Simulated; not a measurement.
A run of the program is set up as follows.

Contents of input.yaml:

```yaml
crystal:
  lattice:
    - [2.2041881369, 1.2476358963, 10.5855712543]
    - [-2.2041881369, 1.2476358963, 10.5855712543]
    - [0.0, -2.4952717926, 10.5855712543]
  atoms:
    - { symbol: Bi, position: [0.39172124, 0.39172124, 0.39172124] }
    - { symbol: Bi, position: [0.60827876, 0.60827876, 0.60827876] }
    - { symbol: Te, position: [0.78040487, 0.78040487, 0.78040487] }
    - { symbol: Te, position: [0.21959513, 0.21959513, 0.21959513] }
    - { symbol: Se, position: [0.0, 0.0, 0.0] }
hamiltonian:
  xc: pbe
  pseudopotentials: { kind: paw }
kpoints:
  mp_grid: { grid: [5, 5, 5] }
scf:
  occupations: { method: fermi_dirac, width: 0.05 }
output:
  forces: true
  stress: true
  eigenvalues: true
```

Potentials or basis: built-in PAW.

Run with:

```console
$ dft run input.yaml --threads 2 --pin off --max-ram 5632MiB --backend cpu --events-out ev --progress --plain --runs-dir out
```

(1) Estimate the largest force.

(2) Estimate the pressure.

## Answers

(1) 0.080 eV/Å.

(2) -0.1 GPa.

Caveat: odd divisions of the mesh miss points on the zone boundary, where band edges often lie, so the gap on the mesh can be too wide; spin-orbit coupling is left out, which as a rule narrows the gap of such compounds by several tenths of an eV.

The PBE single point behind this (5 atoms in its input) needed 15 s on 2 threads of Intel Xeon at 2.7 GHz, with a peak memory of 0.63 GiB. The host was shared, and the program was a development build.
